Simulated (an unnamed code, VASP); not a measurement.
Given: the input of a run of the unnamed code on HgS.

input.yaml

```yaml
crystal:
  lattice:
    - [0.0, 2.92585, 2.92585]
    - [2.92585, 0.0, 2.92585]
    - [2.92585, 2.92585, 0.0]
  atoms:
    - { symbol: Hg, position: [0.0, 0.0, 0.0] }
    - { symbol: S, position: [0.75, 0.75, 0.75] }
hamiltonian:
  xc: pbe
  pseudopotentials: { kind: paw }
kpoints:
  mp_grid: { grid: [8, 8, 8] }
scf:
  occupations: { method: fermi_dirac, width: 0.05 }
output:
  forces: true
  stress: true
relax:
  f_tol: 0.01
  max_steps: 40
  cell: { stress_tol: 0.05 }
```

Potentials or basis: unnamed-code PAW.

Command:

```console
$ dft run input.yaml --threads 2 --pin off --max-ram 5632MiB --backend cpu --events-out ev --progress --plain --runs-dir out
```

Task: Set up the same calculation for VASP 6.6.1. Potentials there: VASP PAW PBE potentials, release 64 (Hg_sv_GW, S_GW).

Result: As run (the cutoff follows the program's own potentials):

INCAR

```
PREC = Accurate
ENCUT = 630
EDIFF = 1E-6
ISMEAR = -1
SIGMA = 0.05
LREAL = False
LASPH = True
NELM = 60
ALGO = Normal
ISIF = 3
LWAVE = False
LCHARG = False
GGA = PE
IBRION = 2
NSW = 40
EDIFFG = -0.005
```

Contents of KPOINTS:

```
regular mesh
0
Gamma
  8 8 8
```

POSCAR

```
HgS
1.0
    0.0000000000      2.9258500000      2.9258500000
    2.9258500000      0.0000000000      2.9258500000
    2.9258500000      2.9258500000      0.0000000000
Hg S
1 1
Direct
    0.0000000000      0.0000000000      0.0000000000
    0.7500000000      0.7500000000      0.7500000000
```

Potentials or basis: VASP PAW PBE potentials, release 64 (Hg_sv_GW, S_GW).

The run is started by

```console
$ cat potpaw_PBE.64/Hg_sv_GW/POTCAR potpaw_PBE.64/S_GW/POTCAR > POTCAR
$ mpirun -np 1 vasp_std > vasp.out
```

Both were run:

|  | VASP | unnamed code | unnamed code less VASP |
| --- | --- | --- | --- |
| relaxed volume (Å³/atom) | 26.91 | 26.89 | -0.017 |
| relaxed cell length with the largest relative difference (Å) | 4.238 | 4.237 | -0.0009 |
| energy change over the relaxation (meV/atom) | -23 | -23 | +0.5 |

Caveats: the plane-wave basis is chosen anew once the cell has moved, so the energies of steps on either side of that aren't comparable (unnamed code). Spin-orbit coupling is left out, which matters for the levels of Hg. PBE usually gives volumes a little too large and moduli too small. Zero-point motion and thermal expansion aren't in these numbers.

How long it took:

|  | unnamed code | VASP |
| --- | --- | --- |
| wall time | 4.1 s | not given |
| run on | 2 threads | 1 core |
| processor | Arm Neoverse V1 | AMD EPYC 7R43 (Zen 3) |
| launch command | `dft run input.yaml --threads 2 --pin off --max-ram 5632MiB --backend cpu --events-out ev --progress --plain --runs-dir out` | `mpirun -np 1 vasp_std > vasp.out` |

Each run was timed once on a shared host, so it is rough. The unnamed code's time covers its whole relaxation, of 4 steps. The unnamed code was a development build. These times show the scale of the cost.
